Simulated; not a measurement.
## Density of states of InPS4

```cif
data_structure
_symmetry_space_group_name_H-M 'I-4'
_symmetry_Int_Tables_number 82
_cell_length_a 5.6230
_cell_length_b 5.6230
_cell_length_c 9.0580
_cell_angle_alpha 90.000
_cell_angle_beta 90.000
_cell_angle_gamma 90.000
_cell_volume 286.40
loop_
_atom_site_label
_atom_site_type_symbol
_atom_site_symmetry_multiplicity
_atom_site_Wyckoff_symbol
_atom_site_fract_x
_atom_site_fract_y
_atom_site_fract_z
_atom_site_occupancy
In1 In 2 a 0.00000 0.00000 0.00000 1
P1 P 2 d 0.50000 0.00000 0.25000 1
S1 S 8 g 0.30570 0.23890 0.13020 1
```

The runs use the primitive cell with vectors (-2.812, 2.812, 4.529), (2.812, -2.812, 4.529), (2.812, 2.812, -4.529) Å, to which the k mesh refers.

The cell is COD entry 2106498, as deposited and not checked against the literature; nothing was relaxed.

No spin–orbit coupling, which matters for the heavy atoms here.

The calculation used DFT, PBE, all-electron LAPW, scalar-relativistic.

Numerical set-up: a Γ-centred 4×4×5 k mesh, Fermi–Dirac smearing of 0.01 eV, basis error target 1 meV/atom, no spin polarisation; this mesh doesn't keep the crystal's whole symmetry, which leaves small spurious terms.

States per eV and cell, averaged over 0.6 eV, from -12.4 to 6.0 eV, with energies (bin centres) from the valence-band top; empty bins are left out. The partial columns, the largest 4 alone, are projections on Löwdin-orthogonalised atomic shells (those that the program's projection atoms carry: the occupied ones and, for some elements, an empty d or f shell; other empty shells have no column), summed over atoms of an element. Weights on diffuse s and p shells depend on that basis and aren't pure angular character.

```
E (eV)  total  S 3p  S 3s  P 3p  In 5p
 -12.2   7.40  0.13  4.92  1.18   0.34
 -11.6   1.67  0.03  1.16  0.24   0.06
  -8.6   0.35  0.10  0.11  0.00   0.01
  -8.0   2.92  0.83  1.08  0.02   0.18
  -7.4   0.06  0.02  0.03  0.00   0.00
  -6.2   0.92  0.46  0.05  0.16   0.01
  -5.6   2.38  1.21  0.17  0.40   0.07
  -5.0   3.51  1.94  0.30  0.93   0.25
  -4.4   3.46  1.96  0.30  0.96   0.12
  -3.8   2.28  1.42  0.29  0.26   0.06
  -3.2   0.99  0.65  0.11  0.07   0.05
  -2.6   3.17  2.54  0.09  0.05   0.36
  -2.0   5.44  4.62  0.16  0.08   0.35
  -1.4   5.33  4.73  0.11  0.04   0.27
  -0.8   6.31  5.87  0.08  0.05   0.13
  -0.2   2.86  2.73  0.02  0.02   0.04
   2.8   3.72  1.55  0.17  0.22   0.20
   3.4   2.99  1.35  0.11  0.16   0.28
   4.0   4.17  1.29  0.25  1.07   0.69
   4.6   4.85  1.55  0.25  1.45   0.58
   5.2   1.76  0.47  0.11  0.33   0.44
   5.8   2.82  0.59  0.18  0.27   1.17
```

(1) Which of the resolved shells contributes most in the top eV of the valence band?

## Answers

(1) S 3p, with 94 % of all states there; In 5p follows with 2 %.

Run time: the run behind this (6 atoms in its input) took 2.1 min of wall time on 2 threads (processor not recorded). The program was a development build.
